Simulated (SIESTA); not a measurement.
AgAu under changes of volume

One of the cells (17.522 Å³/atom); the others are scaled copies at fixed shape and fractional positions:

```
Au Ag
1.0
     2.93517    0.00000    0.00000
    -1.46758    2.54193    0.00000
     0.00000    0.00000    4.69691
Au Ag
1 1
Direct
  0.66667 0.33333 0.00000
  0.00000 0.00000 0.50000
```

The cell comes from a database or a generator and needn't be the stable form of this composition.

- Program: SIESTA 5.4.2
- Functional: LDA
- Potentials or basis: PseudoDojo 0.4 standard (LDA files)
- Basis: DZP (energy shift 0.003 Ry; two zetas on semicore shells)
- Grid cutoff: 800 Ry
- Energy shift: 0.003 Ry
- k mesh: 10 × 10 × 6
- Occupations: fermi-dirac, width 0.05 eV
- Spin: no spin polarisation

```tsv
volume (Å³/atom)	energy over the lowest point (meV/atom)	pressure (GPa)
16.470	0.00	-0.4
16.821	4.50	-3.6
17.171	15.38	-6.3
17.522	31.82	-8.7
17.872	53.23	-10.8
18.223	?	?
18.573	108.46	-14.3
```

Problem. What does the run at 18.223 Å³/atom give?

Solution. Energy over the lowest point 79.00 meV/atom; pressure -12.7 GPa.

Worked out: A Birch-Murnaghan fit of order 3 (a polynomial in V^(-2/3)) to the other rows has its minimum at 16.42 Å³/atom, just outside them, with B0 = V·E''(V) = 158 GPa and B' = 5.0 at fixed shape and positions, which overstates the stiffness. It gives 78.98 meV/atom at 18.223 Å³/atom, against the run's 79.00, and -dE/dV = -12.7 GPa, against -12.7.

Energies are extrapolated to zero smearing.

Caveats: short orbitals over semicore shells can move pressures by several GPa; the basis of atomic orbitals isn't converged, which shifts pressures, moduli and gaps.

Run times: 7 timed runs behind this (LDA single point; inputs of 2 atoms) took 40 to 44 s of wall time each (median 41 s), on one thread of Arm Neoverse V1. Launch command of the longest: `siesta < AgAu.fdf > AgAu.out 2>&1`. The hosts were shared with other jobs.
